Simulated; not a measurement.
AgCl (Fm-3m) from a database structure, relaxed with r2SCAN, was run in a PAW code under altered settings. All numbers are computed, without spin polarisation but where a row says otherwise.

```
CELL_PARAMETERS angstrom
3.91668 0.00000 0.19365
0.00000 3.92125 0.00000
-0.27301 0.00000 5.53753
ATOMIC_POSITIONS crystal
Ag 0.25005 0.25000 0.25000
Ag 0.74995 0.75000 0.75000
Cl 0.75004 0.75000 0.25000
Cl 0.24996 0.25000 0.75000
```

The base run's other keys:
```yaml
kpoints:
  mp_grid: { grid: [4, 4, 2] }
hamiltonian:
  xc: hse06
scf:
  occupations: { method: fixed }
  n_extra_bands: 5
```

It takes 13 iterations with 1675 plane waves at 420 eV and 18 k points, and leaves a mean stress of +1.52 GPa. The gap over this mesh is 2.408 eV. It ran on 4 threads of Intel(R) Xeon(R) Processor @ 2.50GHz (Skylake/Cascade Lake), on a shared host.

Outcomes, with energy and stress as changes against the base:
```csv
setting,outcome,ΔF (meV/atom),Δ mean stress (GPa),gap on the mesh (eV),iterations,wall time
"PBE hybrid, exx coeff 0.1, omega 0.3 1/Å",converged,–,+0.2,1.409,14,36 s
"PBE hybrid, exx coeff 0.5, omega 0.5 1/Å",converged,–,+0.1,2.762,19,49 s
"PBE hybrid, exx coeff 0.2, omega 0.1 1/Å",converged,–,0.0,2.364,14,40 s
"PBE hybrid, exx coeff 1.5, omega 0.1 1/Å",refused,–,–,–,–,0.05 s
scf.occupations: gaussian 0.05,converged,0.0,0.0,2.408,18,42 s
```
A dash marks a value that wasn't obtained or can't be compared. Stress is positive in compression. The base took 35 s. The base's mesh is coarse for a hybrid, so its own values aren't converged.

- PBE hybrid, exx coeff 0.1, omega 0.3 1/Å. That is 10 % exact exchange, screened with ω = 0.3 1/Å, against HSE06's 25 % screened at 0.208 1/Å. The mean stress moves by +0.2 GPa and the gap on the mesh by -0.999 eV (to 1.409). Totals of different functionals aren't comparable.
- PBE hybrid, exx coeff 0.5, omega 0.5 1/Å. That is 50 % exact exchange, screened with ω = 0.5 1/Å, against HSE06's 25 % screened at 0.208 1/Å. The mean stress moves by +0.1 GPa and the gap on the mesh by +0.354 eV (to 2.762). Totals of different functionals aren't comparable.
- PBE hybrid, exx coeff 0.2, omega 0.1 1/Å. That is 20 % exact exchange, screened with ω = 0.1 1/Å, against HSE06's 25 % screened at 0.208 1/Å. The mean stress moves by 0.0 GPa and the gap on the mesh by -0.044 eV (to 2.364). Totals of different functionals aren't comparable. The program warns that on this mesh the truncation of the exchange isn't bounded, so part of the change can be an error of the mesh.
- PBE hybrid, exx coeff 1.5, omega 0.1 1/Å. The program doesn't start. Error: invalid value for `hamiltonian.xc.exx.coeff`: must be finite and in (0, 1]; got 1.5

Within 1 meV an atom, 0.1 GPa and 0.005 eV of the base stay: scf.occupations: gaussian 0.05.

The runs are scalar-relativistic, without spin-orbit coupling.

The program warns that its thresholds are loose for a hybrid's stress.

The meshes of the hybrids are coarse, so their gaps aren't converged to the digits shown.
